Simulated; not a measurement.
## TiSi (Cmmm), rigid cleavage

Method: DFT PBEsol, scalar-relativistic, plane waves, PAW. Cutoff 420 eV, Γ-centred 9×11×3 k-points, Gaussian smearing of 0.15 eV. No spin polarisation. Energies are free energies at this smearing, counted from the undisturbed cell; pressure is positive in compression.

The undisturbed cell (relaxed at this level; it needn't be the usual structure):

```yaml
crystal:
  lattice:
    - [0.00000, 0.00000, -4.14290]
    - [-3.60079, 0.00000, 0.00000]
    - [0.00000, 15.15713, 0.00000]
  atoms:
    - { symbol: Ti, position: [0.94925, 0.00000, 0.18750] }
    - { symbol: Ti, position: [0.94925, 0.00000, 0.68750] }
    - { symbol: Ti, position: [0.44925, 0.50000, 0.18750] }
    - { symbol: Ti, position: [0.44925, 0.50000, 0.68750] }
    - { symbol: Ti, position: [0.44925, 0.50000, 0.93750] }
    - { symbol: Ti, position: [0.44925, 0.50000, 0.43750] }
    - { symbol: Ti, position: [0.94925, 0.00000, 0.93750] }
    - { symbol: Ti, position: [0.94925, 0.00000, 0.43750] }
    - { symbol: Si, position: [0.44925, 0.00000, 0.31250] }
    - { symbol: Si, position: [0.44925, 0.00000, 0.81250] }
    - { symbol: Si, position: [0.44925, 0.00000, 0.06250] }
    - { symbol: Si, position: [0.44925, 0.00000, 0.56250] }
    - { symbol: Si, position: [0.94925, 0.50000, 0.06250] }
    - { symbol: Si, position: [0.94925, 0.50000, 0.56250] }
    - { symbol: Si, position: [0.94925, 0.50000, 0.31250] }
    - { symbol: Si, position: [0.94925, 0.50000, 0.81250] }
```

The cut lies on the cell's a–b face, a (0 0 -1) plane (indices in the standard cell, whose axes needn't be the Cartesian ones shown) of area 14.92 Å², between layers 1.89 Å apart. Vector c is lengthened by d along the normal with the atoms' Cartesian places fixed: one unrelaxed cut a cell. The cell is metallic on the mesh throughout.

```csv
d (Å),energy (J/m²),traction dE/dd (GPa)
-0.30,0.64,-47.9
-0.15,0.14,-20.2
0.00,0.00,0.0
0.25,0.28,20.4
0.50,0.93,29.4
0.75,?,?
1.00,2.45,29.1
1.50,3.71,20.7
2.00,4.54,12.8
3.00,5.28,3.5
4.50,?,?
6.00,?,0.0
```

Problem. Give the withheld values.

Solution. energy (J/m²) at d (Å) = 0.75: 1.69; traction dE/dd (GPa) at d (Å) = 0.75: 31.2; energy (J/m²) at d (Å) = 4.50: 5.47; traction dE/dd (GPa) at d (Å) = 4.50: 0.2; energy (J/m²) at d (Å) = 6.00: 5.48.

Cost: 12 runs of about 12 core-minutes in all, on Intel Xeon 6975P-C (Granite Rapids) (shared hosts).